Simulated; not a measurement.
Write the native input for the program that does the following.

| Item | Value |
| --- | --- |
| Task | relaxation of cell and atoms |
| Functional | PBEsol |
| Potentials or basis | built-in PAW |
| Cutoff | 420 eV (not typed: the program's choice for these potentials) |
| k mesh | 6 × 6 × 6 |
| Occupations | fermi-dirac, width 0.05 eV |
| Spin | no spin polarisation |

The system is SiO2.

```
Si O
1.0
    -5.10850    3.97895    2.47825
     5.10850   -3.97895    2.47825
     5.10850    3.97895   -2.47825
Si O
4 8
Direct
  0.14340 0.89817 0.04157
  0.85660 0.10183 0.95843
  0.14340 0.60183 0.74523
  0.85660 0.39817 0.25477
  0.90569 0.90569 0.00000
  0.90569 0.40569 0.50000
  0.03390 0.70843 0.82547
  0.88296 0.20843 0.17453
  0.12464 0.73590 0.23008
  0.50582 0.89456 0.76992
  0.12464 0.39456 0.88874
  0.50582 0.23590 0.11126
```

These files were run (other wordings do the same):

input.yaml

```yaml
crystal:
  lattice:
    - [-5.1085, 3.97895, 2.47825]
    - [5.1085, -3.97895, 2.47825]
    - [5.1085, 3.97895, -2.47825]
  atoms:
    - { symbol: Si, position: [0.1434, 0.89817, 0.04157] }
    - { symbol: Si, position: [0.8566, 0.10183, 0.95843] }
    - { symbol: Si, position: [0.1434, 0.60183, 0.74523] }
    - { symbol: Si, position: [0.8566, 0.39817, 0.25477] }
    - { symbol: O, position: [0.90569, 0.90569, 0.0] }
    - { symbol: O, position: [0.90569, 0.40569, 0.5] }
    - { symbol: O, position: [0.0339, 0.70843, 0.82547] }
    - { symbol: O, position: [0.88296, 0.20843, 0.17453] }
    - { symbol: O, position: [0.12464, 0.7359, 0.23008] }
    - { symbol: O, position: [0.50582, 0.89456, 0.76992] }
    - { symbol: O, position: [0.12464, 0.39456, 0.88874] }
    - { symbol: O, position: [0.50582, 0.2359, 0.11126] }
hamiltonian:
  xc: pbesol
  pseudopotentials: { kind: paw }
kpoints:
  mp_grid: { grid: [6, 6, 6] }
scf:
  occupations: { method: fermi_dirac, width: 0.05 }
output:
  forces: true
  stress: true
  eigenvalues: true
relax:
  f_tol: 0.01
  max_steps: 40
  cell: { stress_tol: 0.05 }
```

Potentials or basis: built-in PAW.

Launch:

```sh
$ dft run input.yaml --threads 4 --pin off --max-ram 11264MiB --backend cpu --events-out ev --progress --plain --runs-dir out
```

Results of the run:

```yaml
Relaxed_volume: 18.06 Å³/atom
Relaxed_cell: a = 7.024 Å, b = 7.024 Å, c = 7.024 Å, α = 90.41°, β = 104.98°, γ = 137.25°
Space_group_after_relaxing_to_0.05_Å: Ima2 (No. 46)
Energy_gained_by_relaxing: 8.9 meV/atom
Ionic_steps: 16
Pressure_after_relaxing: 0.0 GPa
Largest_force_after_relaxing: 0.006 eV/Å
Band_gap_on_the_k_mesh: 5.72 eV, indirect (least direct gap 5.98 eV)
```

Caveat: the plane-wave basis is chosen anew once the cell has moved, so the energies of steps on either side of that aren't comparable; the pressure holds a Pulay correction of +0.5 GPa for the finite cutoff; the PAW data sets come from PBE, with cores solved anew for the run's functional, which leaves a small shift of forces and pressure.

Wall time 2.8 min on 4 threads of Arm Neoverse V2, with other jobs on the host, peak memory 0.81 GiB.
